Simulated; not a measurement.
Field gradients of KCSN from run to run

Cell of run 1: an entry of the Crystallography Open Database (COD).

Space group Pbcm (No. 57); a = 6.6600, b = 6.6350, c = 7.5800 Å.

| site | Wyckoff | site symmetry | x | y | z |
| --- | --- | --- | --- | --- | --- |
| K | 4c | 2.. | 0.2120 | 0.7500 | 0.0000 |
| C | 4d | ..m | 0.2050 | 0.2800 | 0.7500 |
| S | 4d | ..m | 0.3850 | 0.0950 | 0.7500 |
| N | 4d | ..m | 0.0800 | 0.4000 | 0.7500 |

One atom of each set is listed.

Relaxed positions (PBE, cell held):

K (0.1985, 0.7500, 0.0000)
C (0.2318, 0.2881, 0.7500)
S (0.3998, 0.1084, 0.7500)
N (0.1092, 0.4184, 0.7500)

All runs are DFT with the program (plane waves and PAW, scalar-relativistic unless spin–orbit coupling is named, Γ-centred meshes, Fermi–Dirac smearing where given) in this cell.

Run 1: PBE, gradients read without the response of the cores, atoms as given; 420 eV, 4×4×4 k-points, smearing 0.02 eV.
Run 2: PBE, gradients read without the response of the cores, atoms relaxed; 420 eV, 4×4×4 k-points, smearing 0.02 eV.
Run 3: r2SCAN, gradients read without the response of the cores, at the relaxed atoms; 500 eV, 4×4×4 k-points, smearing 0.02 eV.

```csv
run,K V_zz (η),S V_zz (η),N V_zz (η)
1,1.36 (0.95),26.6 (0.00),-5.67 (0.03)
2,?,?,?
3,-0.42 (0.09),21.7 (0.00),-4.24 (0.02)
```

V_zz in 10²¹ V/m²; 3 of the 4 sets of like atoms are followed.

(1) Estimate the row of run 2.

## Answers

(1) K: -0.38 (0.04); S: 21.3 (0.02); N: -4.23 (0.04). It lies nearest to run 3, from whose tensors on these sites it differs by 0.39 at most (largest principal value of the difference, on S). Taken one at a time, the positions of the atoms (as given or relaxed) move the tensors on these sites by up to 5.31 (largest principal value of the change, on S), the functional (r2SCAN with its higher cutoff) by 0.39 (S). On some sites the largest principal value moves to another axis from run to run, and the sign of V_zz can flip with it.

The database positions were far from equilibrium, so the relaxed structure may not be the compound's real one. In runs 1, 3 the atoms aren't at the calculated equilibrium (largest force 5.4, 0.85 eV/Å). Run 1: The database positions are far from the calculated equilibrium, so these values describe the entry as written and may be far from the real compound's.

Run times: 3 timed runs behind this (inputs of 16 atoms) took 23 to 94 s of wall time each, on one thread of AMD EPYC 9R14 (Zen 4). Launch command: `dft run input.yaml --threads 1 --pin off --max-ram 3072MiB --backend cpu --events-out ev --progress --plain --runs-dir out`. The hosts were shared, and the program was a development build.
